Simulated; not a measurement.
What settings do to one calculation: Ga started on a Pb site in cubic perovskite CsPbCl3, 10 atoms, charge +1

unnamed code (PAW, plane waves), atoms fixed. The base input:

```yaml
crystal:
  lattice:
    - [11.234338, 0.000000, 0.000000]
    - [0.000000, 5.617169, 0.000000]
    - [0.000000, 0.000000, 5.617169]
  atoms:
    - { symbol: Cs, position: [0.999722, 0.001385, 0.997350] }
    - { symbol: Cs, position: [0.499526, 0.999880, 0.005798] }
    - { symbol: Ga, position: [0.249898, 0.499247, 0.501029] }
    - { symbol: Pb, position: [0.751208, 0.495669, 0.506306] }
    - { symbol: Cl, position: [0.252802, 0.502008, 0.996885] }
    - { symbol: Cl, position: [0.746249, 0.509783, 0.008174] }
    - { symbol: Cl, position: [0.005005, 0.500680, 0.504908] }
    - { symbol: Cl, position: [0.498005, 0.505352, 0.506243] }
    - { symbol: Cl, position: [0.251648, 0.998628, 0.499281] }
    - { symbol: Cl, position: [0.747127, 0.998844, 0.498887] }
kpoints:
  mp_grid: { grid: [2, 2, 2], shift: [0.5, 0.5, 0.5] }
hamiltonian:
  xc: pbesol
total_charge: 1
scf:
  occupations: { method: fermi_dirac, width: 0.01 }
output:
  forces: true
  eigenvalues: true
  populations: true
  charged_corrections: { epsilon: 17 }
```

Command:

```sh
dft run in.yaml --threads 8 --pin off --max-ram 13300MiB --runs-dir r --events-out ev --progress --plain
```

It converged in 10 iterations and 2 s of wall time on 8 threads of a Platinum 8488C processor, on a host shared with other runs; peak host memory 0.82 GiB; largest force component 1.26 eV/Å. The cutoff was the default, 420 eV. The base isn't a converged reference: it has few k points, and its atoms are unrelaxed. Each run below changes the keys shown and caps the iterations.

| run | changed | ending | iterations | free energy less the base (meV per atom) | rms change of forces (eV/Å) | change of pressure (GPa) | wall time (s, shared host) |
| --- | --- | --- | --- | --- | --- | --- | --- |
| 1 | xc pbe, max_iter 100 | converged | 10 | other zero | 0.019 | – | 1.8 CPU |
| 2 | xc_grid 3 (2 is the default), max_iter 50 | converged | 10 | 0.0 | 0.000 | – | 2.1 CPU |
| 3 | max_iter 14 | converged | 10 | 0.0 | 0.000 | – | 2.4 CPU |
| 4 | dispersion rvv10, mixing beta 0.6, width 0.2 eV, max_iter 70 | refused | – | – | – | – | – |
| 5 | n_extra_bands 0, max_iter 70 | refused | – | – | – | – | – |
| 6 | width 0.03 eV, max_iter 60 | converged | 10 | 0.0 | 0.000 | – | 2.4 CPU |

«Other zero»: another functional, charge or dispersion term moves the zero of energy, so the difference says nothing of accuracy.

**Question.** Which changes leave the result alone, and which of the same physical model moves the forces most?

**Answer.** The forces move by under 0.002 eV/Å in runs 2, 3, 6. Among the runs with the same functional, charge and dispersion term, none moves them by over 0.01 eV/Å.

**Question.** Why did some runs give no result?

**Answer.** - run 4: inconsistent input (hamiltonian.dispersion, hamiltonian.xc): `dispersion: rvv10` has no transferable b for PBE exchange — Sabatini et al. (2013) fitted b=6.3 to rPW86, and the PBE refits of Peng & Perdew (2017) are task-dependent (b=6.6 S22 / b=10.0 layered). …
- run 5: inconsistent input (scf.n_extra_bands, scf.occupations.method): n_bands = 43 leaves no empty band above the 43 bands per channel that the deck's 86 electrons occupy, and the occupations search for the Fermi level (a smearing at a finite width, or tetrahedra): …

Hardware used for the timed runs behind this: 8 threads of Intel Xeon Platinum 8488C. The machines were shared, and the program was a development build.
